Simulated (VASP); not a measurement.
# NaF (Villiaumite) (Fm-3m) in VASP: settings compared

The runs below take NaF (Villiaumite) through dielectric tensor, band structure, with PBEsol, PBE, HSE06, PBE0, PBE-EpsX.

Everything below comes from runs of VASP 6.6.1. Logs are shortened: lines on timing, memory, paths and dates and some standing lists are left out, and cuts for length are marked.

## 1. The structure

The structure is cubic, space group Fm-3m (No. 225). The conventional cell has a = 4.582 Å, b = 4.582 Å, c = 4.582 Å, α = 90.00°, β = 90.00°, γ = 90.00°. Na (site symmetry m-3m) is surrounded by 6 F at 2.29 Å. Around F (site symmetry m-3m) lie 6 Na at 2.29 Å.

## 2. Dielectric tensor, PBEsol

INCAR

```
SYSTEM = NaF
ALGO     = Normal         ! electronic algorithm
EDIFF    = 1E-8           ! SCF threshold, eV
ENCUT    = 600            ! plane-wave cutoff, eV
GGA      = PS             ! functional
ISIF     = 2              ! what is computed and relaxed
ISMEAR   = 0              ! smearing method
LASPH    = .TRUE.         ! aspherical terms in the spheres
LCHARG   = .FALSE.        ! write CHGCAR
LEPSILON = .TRUE.         ! dielectric tensor by DFPT
LREAL    = .FALSE.        ! projectors in reciprocal space
LWAVE    = .FALSE.        ! write WAVECAR
NELM     = 80             ! most SCF steps
PREC     = Accurate       ! precision mode
SIGMA    = 0.03           ! smearing width, eV
```

KPOINTS

```
k-points
0
Monkhorst
  16 16 16
  0 0 0
```

POSCAR

```
NaF                                     
1.0
   -0.0000000000      2.2910640131      2.2910640131
    2.2910640131      0.0000000000      2.2910640131
    2.2910640131      2.2910640131      0.0000000000
  Na              F             
     1     1
Direct
     0.0000000000000000    0.0000000000000000    0.0000000000000000
     0.5000000000000000    0.5000000000000000    0.5000000000000000
```

Potentials or basis: VASP PAW PBE potentials, release 64 (Na_pv, F).

Started as:

```
$ cat potpaw_PBE.64/Na_pv/POTCAR potpaw_PBE.64/F/POTCAR > POTCAR
$ mpirun -np 1 vasp_std > vasp.out
```

OUTCAR:

```text
SYSTEM = NaF
   EDIFF = 1E-8
   ENCUT = 600
   GGA = PS
   ISIF = 2
   ISMEAR = 0
   LASPH = .TRUE.
   LEPSILON = .TRUE.
   LREAL = .FALSE.
   NELM = 80
   PREC = Accurate

 ion  position               nearest neighbor table
   1  0.000  0.000  0.000-   2 2.29   2 2.29   2 2.29   2 2.29   2 2.29   2 2.29
   2  0.500  0.500  0.500-   1 2.29   1 2.29   1 2.29   1 2.29   1 2.29   1 2.29

  LATTYP: Found a face centered cubic cell.
 ALAT       =     4.5821280262

  Lattice vectors:

 A1 = (   0.0000000000,   2.2910640131,   2.2910640131)
 A2 = (   2.2910640131,   0.0000000000,   2.2910640131)
 A3 = (   2.2910640131,   2.2910640131,   0.0000000000)

Analysis of symmetry for initial positions (statically):
=====================================================================
 Subroutine PRICEL returns:
 Original cell was already a primitive cell.

 Routine SETGRP: Setting up the symmetry group for a
 face centered cubic supercell.

 Subroutine GETGRP returns: Found 48 space group operations
 (whereof 48 operations were pure point group operations)
 out of a pool of 48 trial point group operations.

The static configuration has the point symmetry O_h .

Analysis of symmetry for dynamics (positions and initial velocities):
=====================================================================
 Subroutine PRICEL returns:
 Original cell was already a primitive cell.

 Routine SETGRP: Setting up the symmetry group for a
 face centered cubic supercell.

 Subroutine GETGRP returns: Found 48 space group operations
 (whereof 48 operations were pure point group operations)
 out of a pool of 48 trial point group operations.

The dynamic configuration has the point symmetry O_h .

 Subroutine INISYM returns: Found 48 space group operations
 (whereof 48 operations are pure point group operations),
 and found     1 'primitive' translations

----------------------------------------------------------------------------------------

                                     Primitive cell

  volume of cell :      24.0515

  direct lattice vectors                    reciprocal lattice vectors
     0.000000000  2.291064013  2.291064013    -0.218239210  0.218239210  0.218239210
     2.291064013  0.000000000  2.291064013     0.218239210 -0.218239210  0.218239210
     2.291064013  2.291064013  0.000000000     0.218239210  0.218239210 -0.218239210

  length of vectors
     3.240053800  3.240053800  3.240053800     0.378001400  0.378001400  0.378001400

  position of ions in fractional coordinates (direct lattice)
     0.000000000  0.000000000  0.000000000
     0.500000000  0.500000000  0.500000000

  ion indices of the primitive-cell ions
   primitive index   ion index
                 1           1
                 2           2

----------------------------------------------------------------------------------------

 KPOINTS: k-points

Automatic generation of k-mesh.
 Grid dimensions read from file:
 generate k-points for:   16   16   16

 Generating k-lattice:

  Cartesian coordinates                     Fractional coordinates (reciprocal lattice)
    -0.013639951  0.013639951  0.013639951     0.062500000  0.000000000  0.000000000
     0.013639951 -0.013639951  0.013639951     0.000000000  0.062500000  0.000000000
     0.013639951  0.013639951 -0.013639951     0.000000000  0.000000000  0.062500000

  Length of vectors
     0.023625087  0.023625087  0.023625087

  Shift w.r.t. Gamma in fractional coordinates (k-lattice)
     0.500000000  0.500000000  0.500000000

 Subroutine IBZKPT returns following result:
 ===========================================

 Found    408 irreducible k-points:

 Following reciprocal coordinates:
            Coordinates               Weight
  0.031250  0.031250  0.031250      8.000000
  0.093750  0.031250  0.031250     24.000000
  0.156250  0.031250  0.031250     24.000000
  0.218750  0.031250  0.031250     24.000000
  0.281250  0.031250  0.031250     24.000000
  0.343750  0.031250  0.031250     24.000000
[... 16 lines left out ...]
  0.468750  0.093750  0.031250     48.000000
 -0.468750  0.093750  0.031250     48.000000
 [... further k-points ...]
[... 21 lines left out ...]
   NSW    =      0    number of steps for IOM
   IBRION =     -1    ionic relax: 0-MD 1-quasi-New 2-CG
   NFREE  =      0    steps in history (QN), initial steepest desc. (CG)
   ISIF   =      2    stress and relaxation
   ISYM   =      2    0-nonsym 1-usesym 2-fastsym
   POTIM  = 0.5000    time-step for ionic-motion
   TEBEG  =    0.0;   TEEND  =   0.0 temperature during run
   PSTRESS=    0.0 pullay stress
   NELECT =      14.0000    total number of electrons
   NUPDOWN=      -1.0000    fix difference up-down
   EMIN   =  10.00;   EMAX   =-10.00  energy-range for DOS
   EFERMI =   0.00;   METHOD = LEGACY
   ISMEAR =     0;   SIGMA  =   0.03  broadening in eV -4-tet -1-fermi 0-gaus
   EFERMI_NEDOS =   21; number of points for ismear=-14 and -15
   IALGO  =     38    algorithm
[... 47 lines left out ...]
  band No.  band energies     occupation
      1     -21.7067      2.00000
      2     -20.7215      2.00000
      3     -20.7157      2.00000
      4     -19.9782      2.00000
      5      -3.6760      2.00000
      6      -2.3678      2.00000
      7      -2.3171      2.00000
      8       8.9363      0.00000
      9      10.6291      0.00000
     10      17.5097      0.00000
     11      18.2704      0.00000

 [... further k-points ...]

  FORCE on cell =-STRESS in cart. coord.  units (eV):
  Direction    XX          YY          ZZ          XY          YZ          ZX
  --------------------------------------------------------------------------------------
  -------------------------------------------------------------------------------------
  Total        0.2275024      0.2275024      0.2275024     -0.0000000     -0.0000000      0.0000000
  in kB       15.1549669     15.1549669     15.1549669     -0.0000000     -0.0000000      0.0000000
  external PRESSURE =      15.1549669 kB  Pullay stress =       0.0000000 kB

 VOLUME and BASIS-vectors are now :
 -----------------------------------------------------------------------------
  energy-cutoff  :      600.00
  volume of cell :       24.05
      direct lattice vectors                 reciprocal lattice vectors
     0.000000000  2.291064013  2.291064013    -0.218239210  0.218239210  0.218239210
     2.291064013  0.000000000  2.291064013     0.218239210 -0.218239210  0.218239210
     2.291064013  2.291064013  0.000000000     0.218239210  0.218239210 -0.218239210

 POSITION                                       TOTAL-FORCE (eV/Angst)
 -----------------------------------------------------------------------------------
      0.00000      0.00000      0.00000        -0.000000     -0.000000     -0.000000
      2.29106      2.29106      2.29106         0.000000      0.000000      0.000000
 -----------------------------------------------------------------------------------
    total drift:                                0.000000      0.000000      0.000000

  FREE ENERGIE OF THE ION-ELECTRON SYSTEM (eV)
  ---------------------------------------------------
  free  energy   TOTEN  =        -8.7657025197 eV

  energy  without entropy=       -8.7657025197  energy(sigma->0) =       -8.76570252

 HEAD OF MICROSCOPIC STATIC DIELECTRIC TENSOR (INDEPENDENT PARTICLE, excluding Hartree and local field effects)
 ------------------------------------------------------
           1.916963    -0.000000    -0.000000
           0.000000     1.916963     0.000000
          -0.000000     0.000000     1.916963
 ------------------------------------------------------

 Free energy of the ion-electron system (eV)
  ---------------------------------------------------
  ---------------------------------------------------
  free energy    TOTEN  =        -0.06504754 eV

  energy without entropy =       -0.06504754

------------------------ aborting loop because EDIFF is reached ----------------------------------------

--------------------------------------- Ionic step        2  -------------------------------------------

------------------------ aborting loop because EDIFF is reached ----------------------------------------

--------------------------------------- Ionic step        3  -------------------------------------------

 Free energy of the ion-electron system (eV)
  ---------------------------------------------------
  ---------------------------------------------------
  free energy    TOTEN  =        -0.06504754 eV

  energy without entropy =       -0.06504754

------------------------ aborting loop because EDIFF is reached ----------------------------------------

 PIEZOELECTRIC TENSOR FIELD DIRECTION 3  (e Angst)
 -----------------------------------------------------------------------------
    -0.00008  0.00000 -0.00000           ( -0.00000  0.00000 -0.00000)
     0.00000 -0.00008  0.00000           (  0.00000 -0.00000  0.00000)
     0.00000 -0.00000 -0.00004           ( -0.00000  0.00000 -0.00001)

 PIEZOELECTRIC TENSOR FIELD DIRECTION 3  (C/m^2)
 -----------------------------------------------------------------------------
    -0.00005  0.00000 -0.00000
     0.00000 -0.00005  0.00000
     0.00000 -0.00000 -0.00003

 MACROSCOPIC STATIC DIELECTRIC TENSOR (including local field effects in DFT)
 ------------------------------------------------------
           1.889966     0.000000    -0.000000
          -0.000000     1.889966     0.000000
           0.000000    -0.000000     1.889966
 ------------------------------------------------------

 PIEZOELECTRIC TENSOR (including local field effects)  for field in x, y, z        (e  Angst)
          XX          YY          ZZ          XY          YZ          ZX
  --------------------------------------------------------------------------------
  x     0.00000     0.00000     0.00000     0.00000     0.00000     0.00000
  y     0.00000     0.00000     0.00000     0.00000     0.00000     0.00000
  z     0.00000     0.00000     0.00000     0.00000     0.00000     0.00000

 PIEZOELECTRIC TENSOR (including local field effects)  for field in x, y, z        (C/m^2)
          XX          YY          ZZ          XY          YZ          ZX
  --------------------------------------------------------------------------------
  x     0.00000     0.00000     0.00000     0.00000     0.00000     0.00000
  y     0.00000     0.00000     0.00000     0.00000     0.00000     0.00000
  z     0.00000     0.00000     0.00000     0.00000     0.00000     0.00000

 BORN EFFECTIVE CHARGES (including local field effects) (in |e|, cummulative output)
 ---------------------------------------------------------------------------------
 ion    1
    1     1.00230     0.00000     0.00000
    2     0.00000     1.00230     0.00000
    3     0.00000     0.00000     1.00230
 ion    2
    1    -1.00230     0.00000     0.00000
    2     0.00000    -1.00230     0.00000
    3     0.00000     0.00000    -1.00230
```

Run time: 29 min. Hardware: 1 thread of AMD EPYC 7R13 (Zen 3), shared host; peak memory 0.88 GiB.

What came out:

- Electronic dielectric tensor (diagonal): 1.89
- Born charges (mean of the diagonal): Na +1.00; F -1.00 e

Electronic dielectric tensor:
```
1.89 0.00 0.00
0.00 1.89 0.00
0.00 0.00 1.89
```

Born effective charge tensors (e):
atom 1, Na
```
1.00 0.00 0.00
0.00 1.00 0.00
0.00 0.00 1.00
```
atom 2, F
```
-1.00  0.00  0.00
 0.00 -1.00  0.00
 0.00  0.00 -1.00
```

Caveat: the PAW data sets were made with another functional, which shifts forces and pressure a little.

[end of part 1 of 2]
